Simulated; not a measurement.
Starting structure, CO put at a top Ga site (GaSb, F-43m (No. 216), (1 0 0) face):

```xyz
8
Lattice="4.3213 0.0000 0.0000 0.0000 4.3213 0.0000 0.0000 0.0000 27.7890" Properties=species:S:1:pos:R:3 pbc="T T T"
Sb    0.0000    2.1606    8.5000
Ga    2.1606    2.1606   10.0278
Sb    2.1606    0.0000   11.5556
Ga    0.0000    0.0000   13.0661
Sb    0.0000    2.1606   14.6155
Ga    2.1606    2.1606   16.2362
C     2.1606    2.1606   18.2762
O     2.1606    2.1606   19.4262
```

All numbers below come from DFT PBEsol, scalar-relativistic, plane waves, PAW. Plane waves to 420 eV, a k mesh through Γ of 7×7×1 on the computed 8-atom cell and Gaussian smearing (0.10 eV); no spin polarisation. A dipole correction removes the field between periodic images along c.

Atoms 1, 2, 3 (counted from 1) are held. The cell is fixed. Force threshold 0.03 eV/Å.

Q: Where does it end?

A: The energy falls by 0.247 eV in 5 steps, to:

```
CELL_PARAMETERS angstrom
4.32129 0.00000 0.00000
0.00000 4.32129 0.00000
0.00000 0.00000 27.78904
ATOMIC_POSITIONS crystal
Sb 0.00000 0.50000 0.30588
Ga 0.50000 0.50000 0.36085
Sb 0.50000 0.00000 0.41583
Ga 0.00000 0.00000 0.46940
Sb 0.00000 0.50000 0.52723
Ga 0.50000 0.50000 0.57614
C 0.50000 0.50000 0.64532
O 0.50000 0.50000 0.68688
```

The end is the local minimum or symmetric point that this start leads to. The slab is only 7.6 Å thick, so the energy isn't converged with thickness.

Cost: 1 run of about 3.5 core-minutes, on Arm Neoverse V2 (shared hosts).